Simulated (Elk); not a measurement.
Crystal: Ge.

```xyz
2
Lattice="0.0000 2.8289 2.8289 2.8289 0.0000 2.8289 2.8289 2.8289 0.0000" Properties=species:S:1:pos:R:3 pbc="T T T"
Ge    4.2434    4.2434    4.2434
Ge    2.8289    2.8289    2.8289
```

Program: Elk 11.2.3 (patched build). Alike in all runs: no spin polarisation; cell as given; k mesh 8 × 8 × 8; smearing fermi-dirac 0.05 eV.

Problem. Order these runs on this cell by their band gap on the k mesh, lowest first.
A. level TB-mBJ; potentials or basis APW+lo; band path G-X-W-K-G-L-U-W-L-K; tasks [0, 21]; muffin-tin radii Ge 2.16 bohr; gmaxvr 14; lmaxapw 9; rgkmax 8
B. level PBEsol; potentials or basis APW+lo converged; tasks [0, 33, 43, 53]; muffin-tin radii Ge 2.16 bohr; gmaxvr 20; lmaxapw 10; rgkmax 10
C. level r2SCAN; potentials or basis APW+lo; band path G-X-W-K-G-L-U-W-L-K; tasks [0, 21, 33, 43, 53]; muffin-tin radii Ge 2.21 bohr; gmaxvr 14; lmaxapw 9; rgkmax 8

Solution. B (metal), C (0.47 eV), A (0.86 eV).

Caveats: this program builds an approximate local potential for meta-GGAs, so gaps lie well below those of generalised Kohn-Sham codes, and volumes and moduli can be off by 1 to 2 % and 10 % (some runs); this crystal is a semiconductor, whose small gap the functional closes, so the metal is an error of the method (some runs); this is a model potential without an energy functional, so only levels have meaning (some runs).

A k mesh can miss the band edges.

Not every run made on this cell is shown here.

Wall times with 2 atoms in the input: r2SCAN band structure, 38 s on 4 threads of AMD EPYC 9R45 (Zen 5); PBEsol single point, 84 s on 4 threads of Arm Neoverse V1; TB-mBJ band structure, 85 s on 2 threads of Arm Neoverse V2. Launch command of the longest: `OMP_NUM_THREADS=2 elk`. The times give a sense of scale, and aren't a controlled comparison. The hosts were shared with other jobs.
